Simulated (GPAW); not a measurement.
# TiAu (P-6m2) in GPAW: reference runs

How does TiAu come out in PBE? The cell is run as given and disturbed.

Program: GPAW 26.7.0. These are calculated values, not measurements. Logs are shortened: lines on timing, memory, paths and dates and some standing lists are left out, and cuts for length are marked. The log counts tension as positive stress, the text compression.

**1. The crystal as given**

The structure is hexagonal, space group P-6m2 (No. 187). The conventional cell has a = 2.986 Å, b = 2.986 Å, c = 4.554 Å, α = 90.00°, β = 90.00°, γ = 120.00°. Around Au (site symmetry -6m2) lie 6 Ti at 2.86 Å and 6 Au at 2.99 Å. Ti (site symmetry -6m2) is surrounded by 6 Au at 2.86 Å and 6 Ti at 2.99 Å.

Measurements of this composition are mostly on another form, of space group No. 51.

**2. Single point, PBE**

Contents of run.py:

```python
from ase import Atoms
from ase.dft.bandgap import bandgap
from ase.io import write
from ase.units import Bohr, GPa
from gpaw import GPAW, PW
from gpaw.elf import elf_from_dft_calculation

atoms = Atoms(['Au', 'Ti'],
              cell=[[2.9864759274, 0.0, 0.0],
                    [-1.4932379637, 2.5863640209, 0.0],
                    [0.0, 0.0, 4.554018]],
              scaled_positions=[[0.3333333333, 0.6666666667, 0.5],
                                [0.0, 0.0, 0.0]],
              pbc=True)

calc = GPAW(mode=PW(600),
            xc='PBE',
            kpts={'size': (10, 10, 6), 'gamma': True},
            occupations={'name': 'fermi-dirac', 'width': 0.05},
            nbands=24,
            convergence={'density': 1e-05, 'energy': 1e-05},
            maxiter=150,
            txt='gpaw.txt')
atoms.calc = calc
energy = atoms.get_potential_energy()
forces = atoms.get_forces()
stress = atoms.get_stress()
calc.write('gs.gpw')
write('result.traj', atoms)
print(f'Energy: {energy:.6f} eV')
print('Forces (eV/A):')
print(forces.round(4))
print('Stress (GPa):', (stress / GPa).round(3))
print('Fermi level:', round(calc.get_fermi_level(), 4), 'eV')
print(f'Gap: {bandgap(calc)[0]:.4f} eV, direct: {bandgap(calc, direct=True)[0]:.4f} eV')

# fields on the real-space grid
write('density.cube', atoms, data=calc.get_pseudo_density() * Bohr**3)
write('potential.cube', atoms, data=calc.get_electrostatic_potential())
write('elf.cube', atoms, data=elf_from_dft_calculation(calc).data)
```

Potentials or basis: GPAW PAW data sets (gpaw-data 1.2.1), pw.

Run with:

```console
$ OMP_NUM_THREADS=1 python run.py
```

gpaw.txt:

```text
__  _  _
 | _ |_)|_||  |
 |__||  | ||/\| - 26.7.0

Input parameters:
  mode=PW(ecut=600.0),
  convergence={'density': 1e-05, 'energy': 1e-05},
  kpts=MonkhorstPack(size=(10, 10, 6), gamma=True),
  maxiter=150,
  nbands=24,
  occupations=Occupations(name='fermi-dirac', width=0.05),
  xc=XC(name='PBE')

Diagonalizing LCAO Hamiltonian
Converting LCAO to pw mode

         Au

       Ti

Atoms  # Å, Bohr magnetons
|   | symbol |         x |        y |        z |    initial magnetic moments |
|---|--------|-----------|----------|----------|-----------------------------|
| 0 |     Au | -0.000000 | 1.724243 | 2.277009 | ( 0.0000,  0.0000,  0.0000) |
| 1 |     Ti |  0.000000 | 0.000000 | 0.000000 | ( 0.0000,  0.0000,  0.0000) |

Unit cell  # Å
| periodic |         x |        y |        z |  lengths |     angles |
|----------|-----------|----------|----------|----------|------------|
|      yes |  2.986476 | 0.000000 | 0.000000 | 2.986476 |  90.000000 |
|      yes | -1.493238 | 2.586364 | 0.000000 | 2.986476 |  90.000000 |
|      yes |  0.000000 | 0.000000 | 4.554018 | 4.554018 | 120.000000 |

Number of symmetries: 12
Symmetry operations  # r_c * U_cc + t_c -> r_c
|    | kind |            matrix            |
|----|------|------------------------------|
|  0 |  σ   |  1, 1, 0,  0,-1, 0,  0, 0, 1 |
|  1 |  C2  |  1, 1, 0,  0,-1, 0,  0, 0,-1 |
|  2 |  E   |  1, 0, 0,  0, 1, 0,  0, 0, 1 |
|  3 |  σ   |  1, 0, 0,  0, 1, 0,  0, 0,-1 |
|  4 |  C3  |  0, 1, 0, -1,-1, 0,  0, 0, 1 |
|  5 |  S3  |  0, 1, 0, -1,-1, 0,  0, 0,-1 |
|  6 |  σ   |  0,-1, 0, -1, 0, 0,  0, 0, 1 |
|  7 |  C2  |  0,-1, 0, -1, 0, 0,  0, 0,-1 |
|  8 |  σ   | -1, 0, 0,  1, 1, 0,  0, 0, 1 |
|  9 |  C2  | -1, 0, 0,  1, 1, 0,  0, 0,-1 |
| 10 |  C3  | -1,-1, 0,  1, 0, 0,  0, 0, 1 |
| 11 |  S3  | -1,-1, 0,  1, 0, 0,  0, 0,-1 |

BZ-sampling:
  Number of BZ points: 600
  Number of IBZ points: 56

  Monkhorst-Pack size: [10, 10, 6]
  Monkhorst-Pack shift: [0.05, 0.05, 0.08333333333333333]

K-points  # in reciprocal-cell coordinates
|     |                                coordinates |     weight |
|-----|--------------------------------------------|------------|
|   0 | (  0.00000000,   0.00000000,   0.00000000) | 0.00166667 |
|   1 | (  0.00000000,   0.00000000,   0.16666667) | 0.00333333 |
|   2 | (  0.00000000,   0.00000000,   0.33333333) | 0.00333333 |
|   3 | (  0.00000000,   0.00000000,   0.50000000) | 0.00166667 |
|   4 | (  0.10000000,   0.00000000,   0.00000000) | 0.01000000 |
|   5 | (  0.10000000,   0.00000000,   0.16666667) | 0.02000000 |
|   6 | (  0.10000000,   0.00000000,   0.33333333) | 0.02000000 |
|   7 | (  0.10000000,   0.00000000,   0.50000000) | 0.01000000 |
|   8 | (  0.20000000,  -0.10000000,   0.00000000) | 0.01000000 |
|   9 | (  0.20000000,  -0.10000000,   0.16666667) | 0.02000000 |
| ... |                                            |            |
|  55 | (  0.50000000,   0.50000000,   0.50000000) | 0.00500000 |

Plane wave coefficients: 1188
Cutoff: 600.0 eV

Spin-components: 1 (collinear spins)
Bands:           24
Projectors:      12
Spin-degeneracy: 2
Datatype:        complex128

Parallelization:
  kpt:    1
  domain: 1
  band:   1

Density:
  Valence electrons: 23.0
  Components: 1
  Grid points: [18 18 27]
  Charge: 0.0  # |e|

Potential:
  Grid points: [18 18 27]

species:
  Au:
    name:    Gold
    Z:       79.0
    valence: 11
    core:    68
    charge:  0.0  # [|e|]
    compensation charges:
      type: gauss
      rc: 0.42  # [Å]
      lmax: 2
    cutoffs:
      filter: 2.33  # [Å]
      core: 2.81  # [Å]
    projectors
    | kind |    occ | energy [eV] | rcut [Å] |
    |------|--------|-------------|----------|
    |   6s |  1.000 |      -5.728 |    1.323 |
    |   6p |  0.000 |      -0.775 |    1.323 |
    |   5d | 10.000 |      -6.891 |    1.323 |
    |    s |        |      21.484 |    1.323 |
    |    p |        |      26.436 |    1.323 |
    |    d |        |      20.321 |    1.323 |

    Using partial waves for Au as LCAO basis

  Ti:
    name:    Titanium
    Z:       22.0
    valence: 12
    core:    10
    charge:  0.0  # [|e|]
    compensation charges:
      type: gauss
      rc: 0.38  # [Å]
      lmax: 2
    cutoffs:
      filter: 2.23  # [Å]
      core: 1.02  # [Å]
    projectors
    | kind |    occ | energy [eV] | rcut [Å] |
    |------|--------|-------------|----------|
    |   3s |  2.000 |     -62.623 |    1.270 |
    |   4s |  2.000 |      -4.466 |    1.270 |
    |   3p |  6.000 |     -38.862 |    1.058 |
    |   4p |  0.000 |      -1.466 |    1.058 |
    |   3d |  2.000 |      -4.258 |    1.058 |
    |    d |        |      22.953 |    1.058 |

    Using partial waves for Ti as LCAO basis

Reference energy: -539822.285391  # eV

eigensolver:
  PPCG
  Converge bands: occupied
  niter=2

density mixing:
  MSR1-Mixer
  Pratt-step length: 0.05
  Maximum mixing coefficient: 0.75
  Old densities: 10
  SVD Regularization: 0.005
  Good broyden scale: 1.0
  Trust region scale: 1.0
  Backstep threshold: 4.0
  History deletion threshold: 6.0
  Fourier metric: weight=20.0, sigma=0.015

occupation numbers:
  Fermi-Dirac:
    width: 0.0500  # eV

poisson solver:
  ecut: 4800.0  # eV

xc functional:
  name: PBE with 2 nearest neighbor stencil

convergence criteria:
- Maximum integral of absolute [dens]ity change: 1e-05 electrons / valence electron
- Maximum [total energy] change in last 3 cyles: 1e-05 eV / valence electron
- Maximum integral of absolute [eigenst]ate change: 4e-08 eV^2 / valence electron
maximum number of iterations: 150

SCF iterations
|iter     | |      energy | eigst |  dens |
|---------|-|-------------|-------|-------|
|iter:   1| |  -12.501410 | -0.03 |       |
|iter:   2| |  -11.116781 | -2.17 | -0.85 |
|iter:   3| |  -10.409656 | -2.16 | -1.07 |
|iter:   4| |  -10.145669 | -2.02 | -1.32 |
|iter:   5| |  -10.138955 | -3.83 | -1.99 |
|iter:   6| |  -10.135800 | -3.26 | -2.17 |
|iter:   7| |  -10.135012 | -4.98 | -2.61 |
|iter:   8| |  -10.134898 | -5.67 | -3.04 |
|iter:   9| |  -10.134896c| -6.56 | -3.68 |
|iter:  10| |  -10.134896c| -7.97c| -4.41 |
|iter:  11| |  -10.134896c| -7.63c| -4.75 |
|iter:  12| |  -10.134896c| -8.83c| -5.75c|

Converged in 12 steps
Energy contributions relative to reference atoms: (reference = -539822.285391)

Energy contributions:
  Kinetic:         -10.610383
  Coulomb:           7.829791
  Zero:              0.205283
  External:          0.000000
  Xc:               -7.545946
  Entropy:          -0.027285
  Spinorbit:         0.000000
  ----------------------------
  Free energy:     -10.148539
  Extrapolated:    -10.134896

dipole moment: (-7.771074, -6.477917, -14.479619)  # |e|*Ang

Fermi level: 9.207
Eigenvalues  # (at kpt = [0.000, 0.000, 0.000])
| band index |      eig [eV] | occ [0-2] |
|------------|---------------|-----------|
|          0 |       -47.833 |     2.000 |
|        ... |               |           |
|          3 |       -23.824 |     2.000 |
|          4 |         0.627 |     2.000 |
|          5 |         3.111 |     2.000 |
|          6 |         4.480 |     2.000 |
|          7 |         4.480 |     2.000 |
|          8 |         5.429 |     2.000 |
[... 8 lines left out ...]
|         17 |        23.531 |     0.000 |
|         18 |        26.332 |     0.000 |
|        ... |               |           |
|         23 |        29.405 |     0.000 |

No gap
No difference between direct/indirect transitions

Forces  # eV/Ang
|        x |        y |       z |
|----------|----------|---------|
| -0.00000 | -0.00000 | 0.00000 |  # Au   0
| -0.00000 | -0.00000 | 0.00000 |  # Ti   1

Stress tensor  # eV/Ang^3
|        x |        y |        z |
|----------|----------|----------|
| 0.003636 | 0.000000 | 0.000000 |
| 0.000000 | 0.003636 | 0.000000 |
| 0.000000 | 0.000000 | 0.005052 |

# Writing to gs.gpw (mode='')
```

It took 23 s on 1 thread of INTEL XEON PLATINUM 8581C at 2.10GHz (Emerald Rapids), shared host; peak memory 0.18 GiB.

What came out:

```yaml
Free_energy: -10.1485 eV
Pressure: -0.7 GPa
Band_gap_on_the_k_mesh: none (metal or under the smearing width)
```

Stress tensor (GPa, compression positive):
```
-0.58  0.00  0.00
 0.00 -0.58  0.00
 0.00  0.00 -0.81
```

Levels at points of the mesh, in eV from the Fermi level:
| k point | band 9 | band 10 | band 11 | band 12 | band 13 | band 14 |
| --- | --- | --- | --- | --- | --- | --- |
| (0.00, 0.00, 0.00) | -3.78 | -3.78 | -0.94 | 0.09 | 0.81 | 0.81 |
| (0.00, 0.00, 0.50) | -4.72 | -3.81 | -3.81 | -0.12 | 1.07 | 1.07 |
| (0.50, 0.50, 0.00) | -2.62 | -2.22 | -0.67 | -0.43 | 0.63 | 2.19 |
| (0.50, 0.50, 0.50) | -2.63 | -1.49 | -1.22 | 0.52 | 0.81 | 1.36 |

Caveat: with these Cu and Au data sets, volumes or pressures lay over 1.5 % or 2 GPa off other programs in two to four cells of ten. The run has no spin-orbit coupling, so splittings on Au are missing.

**3. Single point, PBE (atoms moved at random, drawn with an rms of 0.05 Å)**

Edit run.py of step 2 so:

```diff
@@ -3,5 +3,4 @@
 from ase.io import write
-from ase.units import Bohr, GPa
+from ase.units import GPa
 from gpaw import GPAW, PW
-from gpaw.elf import elf_from_dft_calculation
 
@@ -11,4 +10,4 @@
                     [0.0, 0.0, 4.554018]],
-              scaled_positions=[[0.3333333333, 0.6666666667, 0.5],
-                                [0.0, 0.0, 0.0]],
+              scaled_positions=[[0.320638, 0.657225, 0.503852],
+                                [0.014523, 0.013419, -0.006051]],
               pbc=True)
@@ -35,6 +34 @@
 print(f'Gap: {bandgap(calc)[0]:.4f} eV, direct: {bandgap(calc, direct=True)[0]:.4f} eV')
-
-# fields on the real-space grid
-write('density.cube', atoms, data=calc.get_pseudo_density() * Bohr**3)
-write('potential.cube', atoms, data=calc.get_electrostatic_potential())
-write('elf.cube', atoms, data=elf_from_dft_calculation(calc).data)
```

Potentials or basis: GPAW PAW data sets (gpaw-data 1.2.1), pw.

Run with:

```console
$ OMP_NUM_THREADS=1 python run.py
```

gpaw.txt:

```text
__  _  _
 | _ |_)|_||  |
 |__||  | ||/\| - 26.7.0

Input parameters:
  mode=PW(ecut=600.0),
  convergence={'density': 1e-05, 'energy': 1e-05},
  kpts=MonkhorstPack(size=(10, 10, 6), gamma=True),
  maxiter=150,
  nbands=24,
  occupations=Occupations(name='fermi-dirac', width=0.05),
  xc=XC(name='PBE')

Diagonalizing LCAO Hamiltonian
Converting LCAO to pw mode

        Au

       Ti

Atoms  # Å, Bohr magnetons
|   | symbol |         x |        y |         z |    initial magnetic moments |
|---|--------|-----------|----------|-----------|-----------------------------|
| 0 |     Au | -0.023816 | 1.699823 |  2.294551 | ( 0.0000,  0.0000,  0.0000) |
| 1 |     Ti |  0.023335 | 0.034706 | -0.027556 | ( 0.0000,  0.0000,  0.0000) |

Unit cell  # Å
| periodic |         x |        y |        z |  lengths |     angles |
|----------|-----------|----------|----------|----------|------------|
|      yes |  2.986476 | 0.000000 | 0.000000 | 2.986476 |  90.000000 |
|      yes | -1.493238 | 2.586364 | 0.000000 | 2.986476 |  90.000000 |
|      yes |  0.000000 | 0.000000 | 4.554018 | 4.554018 | 120.000000 |

Number of symmetries: 1
Symmetry operations  # r_c * U_cc + t_c -> r_c
|   | kind |            matrix            |
|---|------|------------------------------|
| 0 |  E   |  1, 0, 0,  0, 1, 0,  0, 0, 1 |

BZ-sampling:
  Number of BZ points: 600
  Number of IBZ points: 304

  Monkhorst-Pack size: [10, 10, 6]
  Monkhorst-Pack shift: [0.05, 0.05, 0.08333333333333333]
[... 119 lines left out ...]

convergence criteria:
- Maximum integral of absolute [dens]ity change: 1e-05 electrons / valence electron
- Maximum [total energy] change in last 3 cyles: 1e-05 eV / valence electron
- Maximum integral of absolute [eigenst]ate change: 4e-08 eV^2 / valence electron
maximum number of iterations: 150

SCF iterations
|iter     | |      energy | eigst |  dens |
|---------|-|-------------|-------|-------|
|iter:   1| |  -12.491019 | -0.03 |       |
|iter:   2| |  -11.104842 | -2.17 | -0.85 |
|iter:   3| |  -10.400856 | -2.17 | -1.07 |
|iter:   4| |  -10.133532 | -2.02 | -1.32 |
|iter:   5| |  -10.126435 | -3.76 | -1.98 |
|iter:   6| |  -10.123376 | -3.25 | -2.17 |
|iter:   7| |  -10.122432 | -4.91 | -2.58 |
|iter:   8| |  -10.122291 | -5.61 | -3.02 |
|iter:   9| |  -10.122287c| -6.52 | -3.69 |
|iter:  10| |  -10.122287c| -7.89c| -4.32 |
|iter:  11| |  -10.122288c| -7.78c| -4.77 |
|iter:  12| |  -10.122288c| -8.92c| -5.39c|

Converged in 12 steps
Energy contributions relative to reference atoms: (reference = -539822.285391)

Energy contributions:
  Kinetic:         -10.385851
  Coulomb:           7.641194
  Zero:              0.205271
  External:          0.000000
  Xc:               -7.568993
  Entropy:          -0.027818
  Spinorbit:         0.000000
  ----------------------------
  Free energy:     -10.136196
  Extrapolated:    -10.122288

dipole moment: (-7.679282, -6.265604, 13.980193)  # |e|*Ang

Fermi level: 9.212
Eigenvalues  # (at kpt = [0.000, 0.000, 0.000])
| band index |      eig [eV] | occ [0-2] |
|------------|---------------|-----------|
|          0 |       -47.830 |     2.000 |
|        ... |               |           |
|          3 |       -23.820 |     2.000 |
|          4 |         0.625 |     2.000 |
|          5 |         3.105 |     2.000 |
|          6 |         4.469 |     2.000 |
|          7 |         4.477 |     2.000 |
|          8 |         5.372 |     2.000 |
[... 8 lines left out ...]
|         17 |        23.510 |     0.000 |
|         18 |        26.205 |     0.000 |
|        ... |               |           |
|         23 |        29.520 |     0.000 |

No gap
No difference between direct/indirect transitions

Forces  # eV/Ang
|        x |        y |        z |
|----------|----------|----------|
|  0.09429 |  0.13363 | -0.26965 |  # Au   0
| -0.09428 | -0.13361 |  0.26967 |  # Ti   1

Stress tensor  # eV/Ang^3
|        x |         y |        z |
|----------|-----------|----------|
| 0.007712 |  0.004329 | 0.000453 |
| 0.004329 | -0.002712 | 0.000789 |
| 0.000453 |  0.000789 | 0.002938 |

# Writing to gs.gpw (mode='')
```

Run time: 2 min. Hardware: 1 thread of INTEL XEON PLATINUM 8581C at 2.10GHz (Emerald Rapids), shared host; peak memory 0.36 GiB.

What came out:

| Property | Result |
| --- | --- |
| Free energy | -10.1362 eV |
| Pressure | -0.4 GPa |
| Largest force | 0.315 eV/Å |
| Band gap on the k mesh | none (metal or under the smearing width) |

Forces in eV/Å, atoms in the order of the input:
```
Au   0.094  0.134 -0.270
Ti  -0.094 -0.134  0.270
```

Caveat: with these Cu and Au data sets, volumes or pressures lay over 1.5 % or 2 GPa off other programs in two to four cells of ten. Spin-orbit coupling is left out, which matters for the levels of Au.

**4. Equation of state, PBE**

Contents of run.py:

```python
from ase.eos import EquationOfState
from ase.io import Trajectory, read
from ase.units import GPa
from gpaw import GPAW, PW

atoms = read('TiAu.xyz')

traj = Trajectory('eos.traj', 'w')
volumes, energies = [], []
for x in [0.94, 0.96, 0.98, 1.0, 1.02, 1.04, 1.06]:
    a = atoms.copy()
    a.set_cell(atoms.cell * x**(1 / 3), scale_atoms=True)
    calc = GPAW(mode=PW(600),
                xc='PBE',
                kpts={'size': (10, 10, 6), 'gamma': True},
                occupations={'name': 'fermi-dirac', 'width': 0.05},
                nbands=24,
                convergence={'density': 1e-05, 'energy': 1e-05},
                maxiter=150,
                txt=f'eos-{x:.2f}.txt')
    a.calc = calc
    energies.append(a.get_potential_energy(force_consistent=True))
    volumes.append(a.get_volume())
    p = -a.get_stress()[:3].mean() / GPa
    calc.write(f'eos-{x:.2f}.gpw')
    traj.write(a)
    print(f'{x:.2f} {volumes[-1]:10.4f} A^3 {energies[-1]:14.6f} eV {p:9.3f} GPa', flush=True)

v0, e0, B = EquationOfState(volumes, energies, eos='birchmurnaghan').fit()
print(f'V0 = {v0:.4f} A^3, E0 = {e0:.6f} eV, B0 = {B / GPa:.2f} GPa')
```

Contents of TiAu.xyz:

```xyz
2
Lattice="2.9864759274 0.0000000000 0.0000000000 -1.4932379637 2.5863640209 0.0000000000 0.0000000000 0.0000000000 4.5540180000" Properties=species:S:1:pos:R:3 pbc="T T T"
Au    -0.0000000001      1.7242426807      2.2770090000
Ti     0.0000000000      0.0000000000      0.0000000000
```

Run with:

```console
$ OMP_NUM_THREADS=1 python run.py
```

Run time: 2.6 min. Hardware: 1 thread of INTEL XEON PLATINUM 8581C at 2.10GHz (Emerald Rapids), shared host; peak memory 0.33 GiB.

It converged, with:

- Equilibrium volume: 17.56 Å³/atom
- Bulk modulus at fixed shape and positions: 129 GPa
- Pressure derivative of the bulk modulus: 5.0

Energy against volume, from the lowest point:
```tsv
volume (Å³/atom)	energy (meV/atom)
16.533	27.59
16.884	11.51
17.236	2.57
17.588	0.00
17.940	3.09
18.291	11.17
18.643	23.68
```

Caveat: with these Cu and Au data sets, volumes or pressures lay over 1.5 % or 2 GPa off other programs in two to four cells of ten; the cell was scaled at fixed shape and fractional positions, which overstates the stiffness of a crystal with free parameters, most of all of layers and chains. Spin-orbit coupling is left out, which matters for the levels of Au.

**5. The runs side by side**

```tsv
task	cell	gap on the mesh (eV)	pressure (GPa)
single point	as given	none	-0.7
single point	atoms moved at random, drawn with an rms of 0.05 Å	none	-0.4
equation of state	as given	-	-
```

Alike in all rows: level PBE; potentials or basis GPAW PAW data sets (gpaw-data 1.2.1), pw; no spin polarisation; k mesh 10 × 10 × 6; cutoff (eV) 600; smearing fermi-dirac 0.05 eV.

Caveats: with these Cu and Au data sets, volumes or pressures lay over 1.5 % or 2 GPa off other programs in two to four cells of ten; the cell was scaled at fixed shape and fractional positions, which overstates the stiffness of a crystal with free parameters, most of all of layers and chains (some runs).

Total energies depend on the potentials used, so only differences within one code and one set of settings carry meaning.
